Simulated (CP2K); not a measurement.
# KI (Fm-3m) in CP2K: settings compared

The runs below take KI through band structure, with PBEsol, r2SCAN, TB-mBJ.

All numbers are computed with CP2K 2026.2; they aren't measurements. Logs are shortened: lines on timing, memory, paths and dates and some standing lists are left out, and cuts for length are marked.

**The experiment to reproduce.**

A printed reference work, monograph reports, for a bulk crystal of KI: band gap 6.32 eV.

The results are compared with them further down.

## Step 1: The crystal as given

Symmetry: Fm-3m, No. 225, cubic system. Conventional cell: a = 7.066 Å, b = 7.066 Å, c = 7.066 Å, α = 90.00°, β = 90.00°, γ = 90.00°. Around I (site symmetry m-3m) lie 6 K at 3.53 Å. Around K (site symmetry m-3m) lie 6 I at 3.53 Å.

## Step 2: Band structure, PBEsol

ki_bands.inp reads:

```
&GLOBAL
  PROJECT ki_bands
  RUN_TYPE ENERGY_FORCE
  PRINT_LEVEL LOW
&END GLOBAL
&FORCE_EVAL
  METHOD QS
  STRESS_TENSOR ANALYTICAL
  &DFT
    BASIS_SET_FILE_NAME BASIS_MOLOPT_UZH
    POTENTIAL_FILE_NAME POTENTIAL_UZH
    &MGRID
      CUTOFF 450
      REL_CUTOFF 60
      NGRIDS 4
    &END MGRID
    &QS
      METHOD GPW
      EPS_DEFAULT 1.0E-10
    &END QS
    &KPOINTS
      SCHEME MONKHORST-PACK 7 7 7
      GAMMA_CENTERED T
      SYMMETRY T
      SYMMETRY_BACKEND SPGLIB
    &END KPOINTS
    &SCF
      SCF_GUESS ATOMIC
      EPS_SCF 1.0E-6
      MAX_SCF 100
      ADDED_MOS 10
      CHOLESKY OFF
      EPS_EIGVAL 1.0E-7
      &DIAGONALIZATION ON
        ALGORITHM STANDARD
      &END DIAGONALIZATION
      &MIXING ON
        METHOD BROYDEN_MIXING
        ALPHA 0.4
        BETA 1.5
        NBUFFER 8
      &END MIXING
      &SMEAR ON
        METHOD FERMI_DIRAC
        ELECTRONIC_TEMPERATURE [K] 1160.452
      &END SMEAR
    &END SCF
    &XC
      &XC_FUNCTIONAL
        &GGA_X_PBE_SOL
        &END GGA_X_PBE_SOL
        &GGA_C_PBE_SOL
        &END GGA_C_PBE_SOL
      &END XC_FUNCTIONAL
    &END XC
    &PRINT
      &KPOINTS ON
      &END KPOINTS
      &MULLIKEN ON
      &END MULLIKEN
      &MO ON
        ENERGIES T
        OCCUPATION_NUMBERS T
        &EACH
          QS_SCF 0
        &END EACH
        ADD_LAST NUMERIC
      &END MO
      &BAND_STRUCTURE
        FILE_NAME bands.bs
        ADDED_MOS 6
        &KPOINT_SET
          UNITS B_VECTOR
          NPOINTS 10
          SPECIAL_POINT GAMMA 0.00000000 0.00000000 0.00000000
          SPECIAL_POINT X 0.50000000 0.00000000 0.50000000
          SPECIAL_POINT W 0.50000000 0.25000000 0.75000000
          SPECIAL_POINT K 0.37500000 0.37500000 0.75000000
          SPECIAL_POINT GAMMA 0.00000000 0.00000000 0.00000000
          SPECIAL_POINT L 0.50000000 0.50000000 0.50000000
          SPECIAL_POINT U 0.62500000 0.25000000 0.62500000
          SPECIAL_POINT W 0.50000000 0.25000000 0.75000000
          SPECIAL_POINT L 0.50000000 0.50000000 0.50000000
          SPECIAL_POINT K 0.37500000 0.37500000 0.75000000
        &END KPOINT_SET
        &KPOINT_SET
          UNITS B_VECTOR
          NPOINTS 10
          SPECIAL_POINT U 0.62500000 0.25000000 0.62500000
          SPECIAL_POINT X 0.50000000 0.00000000 0.50000000
        &END KPOINT_SET
      &END BAND_STRUCTURE
    &END PRINT
  &END DFT
  &SUBSYS
    &CELL
      A 4.9960983178 0.0000000000 0.0000000000
      B 2.4980491589 4.3267480630 0.0000000000
      C 2.4980491589 1.4422493543 4.0792971945
      PERIODIC XYZ
    &END CELL
    &COORD
      I   4.9960983178 2.8844987086 2.0396485972
      K   0.0000000000 0.0000000000 0.0000000000
    &END COORD
    &KIND I
      BASIS_SET TZVP-MOLOPT-PBE-GTH-q7
      POTENTIAL GTH-PBE-q7
    &END KIND
    &KIND K
      BASIS_SET TZVP-MOLOPT-PBE-GTH-q9
      POTENTIAL GTH-PBE-q9
    &END KIND
    &PRINT
      &ATOMIC_COORDINATES ON
      &END ATOMIC_COORDINATES
      &CELL ON
      &END CELL
      &SYMMETRY ON
      &END SYMMETRY
    &END PRINT
  &END SUBSYS
  &PRINT
    &FORCES ON
    &END FORCES
    &STRESS_TENSOR ON
    &END STRESS_TENSOR
  &END PRINT
&END FORCE_EVAL
```

Potentials or basis: POTENTIAL_UZH I GTH-PBE-q7, K GTH-PBE-q9; TZVP-MOLOPT-PBE-GTH basis.

Started as:

```
$ OMP_NUM_THREADS=1 cp2k.psmp -i ki_bands.inp -o ki_bands.out
```

ki_bands.out:

```text

 CP2K| version string:                                       CP2K version 2026.2
 CP2K| Input file name                                              ki_bands.inp

 GLOBAL| Force Environment number                                              1
 GLOBAL| Basis set file name                                    BASIS_MOLOPT_UZH
 GLOBAL| Potential file name                                       POTENTIAL_UZH
 GLOBAL| MM Potential file name                                     MM_POTENTIAL
 GLOBAL| Coordinate file name                                      __STD_INPUT__
 GLOBAL| Method name                                                        CP2K
 GLOBAL| Project name                                                   ki_bands
 GLOBAL| Run type                                                   ENERGY_FORCE
 GLOBAL| FFT library                                                       FFTW3
 GLOBAL| Diagonalization library                                       ScaLAPACK
 GLOBAL| Cholesky decomposition library                                ScaLAPACK
 GLOBAL| DGEMM library                                                      BLAS
 GLOBAL| Direct generalized diagonalization requested                          F
 GLOBAL| Matrix multiplication library                                 ScaLAPACK
 GLOBAL| Global print level                                                  LOW
 GLOBAL| Total number of message passing processes                             1
 GLOBAL| Number of threads for this process                                    1
 GLOBAL| CPU model name                                                  UNKNOWN

 CELL| Volume [angstrom^3]:                                            88.181591
 CELL| Vector a [angstrom]:       4.996     0.000     0.000   |a| =     4.996098
 CELL| Vector b [angstrom]:       2.498     4.327     0.000   |b| =     4.996098
 CELL| Vector c [angstrom]:       2.498     1.442     4.079   |c| =     4.996098
 CELL| Angle (b,c), alpha [degree]:                                    60.000000
 CELL| Angle (a,c), beta  [degree]:                                    60.000000
 CELL| Angle (a,b), gamma [degree]:                                    60.000000
 CELL| Numerically orthorhombic:                                              NO
 CELL| Periodicity                                                           XYZ

 CELL_REF| Volume [angstrom^3]:                                        88.181591
 CELL_REF| Vector a [angstrom     4.996     0.000     0.000   |a| =     4.996098
 CELL_REF| Vector b [angstrom     2.498     4.327     0.000   |b| =     4.996098
 CELL_REF| Vector c [angstrom     2.498     1.442     4.079   |c| =     4.996098
 CELL_REF| Angle (b,c), alpha [degree]:                                60.000000
 CELL_REF| Angle (a,c), beta  [degree]:                                60.000000
 CELL_REF| Angle (a,b), gamma [degree]:                                60.000000
 CELL_REF| Numerically orthorhombic:                                          NO
 CELL_REF| Periodicity                                                       XYZ

[... 9 lines left out ...]

  Total number of            - Atomic kinds:                                   2
                             - Atoms:                                          2
                             - Shell sets:                                     2
                             - Shells:                                        15
                             - Primitive Cartesian functions:                 10
                             - Cartesian basis functions:                     37
                             - Spherical basis functions:                     35

  Maximum angular momentum of- Orbital basis functions:                        2
                             - Local part of the GTH pseudopotential:          2
                             - Non-local part of the GTH pseudopotential:      4

 MODULE QUICKSTEP: ATOMIC COORDINATES IN ANGSTROM

   Atom Kind Element         X             Y             Z       Z(eff)     Mass
      1    1 I    53      4.996098      2.884499      2.039649   7.0000 126.9045
      2    2 K    19      0.000000      0.000000      0.000000   9.0000  39.0983

 Crystal Symmetry Information
       International Symbol:                                               Fm-3m
       Point Group Symbol:                                                  m-3m
       Schoenflies Symbol:                                                  Oh^5
       Number of Symmetry Operations:                                         48

 SCF PARAMETERS         Density guess:                                    ATOMIC
[... 35 lines left out ...]
 BRILLOUIN| Number           Weight            X              Y              Z
 BRILLOUIN|     1           0.02332       -0.42857       -0.42857       -0.42857
 BRILLOUIN|     2           0.06997       -0.42857       -0.42857       -0.28571
 BRILLOUIN|     3           0.06997       -0.42857       -0.42857       -0.14286
 BRILLOUIN|     4           0.01749       -0.42857       -0.42857        0.00000
 BRILLOUIN|     5           0.03499       -0.42857       -0.42857        0.14286
 BRILLOUIN|     6           0.06997       -0.42857       -0.42857        0.28571
[... 12 lines left out ...]
 BRILLOUIN|    19           0.01749       -0.14286       -0.14286        0.00000
 BRILLOUIN|    20           0.00292        0.00000        0.00000        0.00000
 *******************************************************************************

 Extrapolation method: initial_guess

 Number of electrons:                                                         16
 Number of occupied orbitals:                                                  8
 Number of molecular orbitals:                                                18

 Number of orbital functions:                                                 35
 Number of independent orbital functions:                                     35

 SCF WAVEFUNCTION OPTIMIZATION

  Step     Update method      Time    Convergence         Total energy    Change
  ------------------------------------------------------------------------------
     1 NoMix/Diag. 0.40E+00    1.3     0.56358845       -39.7399491985 -3.97E+01
     2 Broy./Diag. 0.40E+00    1.6     0.00869315       -39.6130467294  1.27E-01
     3 Broy./Diag. 0.40E+00    1.6     0.03860591       -39.6583950958 -4.53E-02
     4 Broy./Diag. 0.40E+00    1.6     0.00574976       -39.7619445362 -1.04E-01
     5 Broy./Diag. 0.40E+00    1.6     0.00153600       -39.7625277635 -5.83E-04
     6 Broy./Diag. 0.40E+00    1.7     0.00072340       -39.7503693101  1.22E-02
     7 Broy./Diag. 0.40E+00    1.7     0.00020945       -39.7450233500  5.35E-03
     8 Broy./Diag. 0.40E+00    1.7     0.00034096       -39.7441008887  9.22E-04
     9 Broy./Diag. 0.40E+00    1.7     0.00012507       -39.7440570066  4.39E-05
    10 Broy./Diag. 0.40E+00    1.7     0.00005003       -39.7438790572  1.78E-04
    11 Broy./Diag. 0.40E+00    1.7     0.00001326       -39.7438707470  8.31E-06
    12 Broy./Diag. 0.40E+00    1.7     0.00000116       -39.7439261387 -5.54E-05
    13 Broy./Diag. 0.40E+00    1.7     0.00000096       -39.7439276764 -1.54E-06

  *** SCF run converged in    13 steps ***

  Electronic density on regular grids:        -16.0000000001       -0.0000000001
  Core density on regular grids:               15.9999999980       -0.0000000020
  Total charge density on r-space grids:       -0.0000000021
  Total charge density g-space grids:          -0.0000000021

  Overlap energy of the core charge distribution:               0.00000000000000
  Self energy of the core charge distribution:                -85.08654291658704
  Core Hamiltonian energy:                                     18.95470180801889
  Hartree energy:                                              32.91718273415956
  Exchange-correlation energy:                                 -6.52926930195559
  Electronic entropic energy:                                  -0.00000000004094
  Fermi energy:                                                 0.08917691367509

  Total energy:                                               -39.74392767640513
  Total energy (extrapolated to T->0):                        -39.74392767638466

 MO| EIGENVALUES AND OCCUPATION NUMBERS FOR K POINT 1
 MO|
 MO|  Index      Eigenvalue [a.u.]        Eigenvalue [eV]             Occupation
 MO|      1              -1.026900             -27.943383               2.000000
 MO|      2              -0.428139             -11.650265               2.000000
 MO|      3              -0.422739             -11.503315               2.000000
 MO|      4              -0.422739             -11.503314               2.000000
 MO|      5              -0.359219              -9.774846               2.000000
 MO|      6              -0.034928              -0.950428               2.000000
[... 322 lines left out ...]
 MO|     17               0.425685              11.583476               0.000000
 MO|     18               0.582842              15.859925               0.000000
 MO| Sum:                                                              16.000000
 MO| E(Fermi):            0.089177 a.u.          2.426627 eV

 [... the levels of further k-points ...]

 !-----------------------------------------------------------------------------!
                     Mulliken Population Analysis

 #  Atom  Element  Kind  Atomic population                           Net charge
       1     I        1          7.630414                             -0.630414
       2     K        2          8.369586                              0.630414
 # Total charge                             16.000000                  0.000000

 !-----------------------------------------------------------------------------!

 KPOINTS| Band Structure Calculation
 KPOINTS| Number of k-point sets                                               2
 KPOINTS| Number of added MOs/bands                                            6
 KPOINTS| Number of k-points in set    1                                      91
 KPOINTS| In units of b-vector [2pi/Bohr]
 KPOINTS| Special point     1       GAMMA     0.000000     0.000000     0.000000
 KPOINTS| Special point     2           X     0.500000     0.000000     0.500000
 KPOINTS| Special point     3           W     0.500000     0.250000     0.750000
 KPOINTS| Special point     4           K     0.375000     0.375000     0.750000
 KPOINTS| Special point     5       GAMMA     0.000000     0.000000     0.000000
 KPOINTS| Special point     6           L     0.500000     0.500000     0.500000
 KPOINTS| Special point     7           U     0.625000     0.250000     0.625000
 KPOINTS| Special point     8           W     0.500000     0.250000     0.750000
 KPOINTS| Special point     9           L     0.500000     0.500000     0.500000
 KPOINTS| Special point    10           K     0.375000     0.375000     0.750000
 KPOINTS| Number of k-points in set    2                                      11
 KPOINTS| In units of b-vector [2pi/Bohr]
 KPOINTS| Special point     1           U     0.625000     0.250000     0.625000
 KPOINTS| Special point     2           X     0.500000     0.000000     0.500000

 ENERGY| Total FORCE_EVAL ( QS ) energy [hartree]            -39.743922191032631

 FORCES| Atomic forces [hartree/bohr]
 FORCES|   Atom     x               y               z               |f|
 FORCES|      1 -5.20243648E-14 -1.17115637E-12 -1.13659309E-12   1.63283729E-12
 FORCES|      2 -1.79124827E-14  1.15320281E-12  1.15883452E-12   1.63496025E-12
 FORCES| Sum    -6.99368474E-14 -1.79535566E-14  2.22414271E-14
 FORCES| Total atomic force                                       7.55524580E-14

 STRESS| Analytical stress tensor [bar]
 STRESS|                        x                   y                   z
 STRESS|      x       -1.67958195551E+03   4.19455166571E-03  -5.74365611050E-03
 STRESS|      y        4.19455166571E-03  -1.67956046407E+03   2.61415240931E-03
 STRESS|      z       -5.74365611050E-03   2.61415240931E-03  -1.67953469327E+03
 STRESS| 1/3 Trace                                            -1.67955903762E+03
 STRESS| Determinant                                          -4.73789926221E+09

 STRESS| Eigenvectors and eigenvalues of the analytical stress tensor [bar]
 STRESS|                        1                   2                   3
 STRESS| Eigenvalues  -1.67958351586E+03  -1.67955975942E+03  -1.67953383758E+03
 STRESS|      x           0.973567684246      0.199448911518     -0.111292838431
 STRESS|      y          -0.191302596508      0.978288161014      0.079721958010
 STRESS|      z           0.124776923992     -0.056324113078      0.990584834088
```

It took 25 s on 1 thread of Arm Neoverse V2, shared host; peak memory 0.34 GiB.

Results:

```yaml
Free_energy: -1081.4871 eV
Pressure: -0.2 GPa
Band_gap_on_the_k_mesh: 3.75 eV, direct
Band_gap_along_the_path: 3.75 eV, direct
Mulliken_charges: I -0.63; K +0.63 e
```

Levels at the corners of the path, in eV from the valence-band top:
```csv
point,band 6,band 7,band 8,band 9,band 10,band 11
Γ,0.00,0.00,0.00,3.75,6.83,6.83
X,-1.05,-0.38,-0.38,5.12,5.66,8.27
W,-0.76,-0.76,-0.63,6.58,6.58,6.60
K,-0.90,-0.79,-0.40,5.68,6.60,7.68
Γ,0.00,0.00,0.00,3.75,6.83,6.83
L,-1.38,-0.35,-0.35,5.39,7.72,8.42
U,-0.90,-0.79,-0.40,5.68,6.60,7.68
W,-0.76,-0.76,-0.63,6.58,6.58,6.60
L,-1.38,-0.35,-0.35,5.39,7.72,8.42
K,-0.90,-0.79,-0.40,5.68,6.60,7.68
U,-0.90,-0.79,-0.40,5.68,6.60,7.68
X,-1.05,-0.38,-0.38,5.12,5.66,8.27
```

Caveat: Mulliken charges move with the basis; the potentials were made for another functional, which shifts forces and pressure; spin-orbit coupling is left out, which moves the levels of the heavy elements; the basis of atomic orbitals isn't converged, which shifts pressures, moduli and gaps.

(Continued in part 2 of 2.)
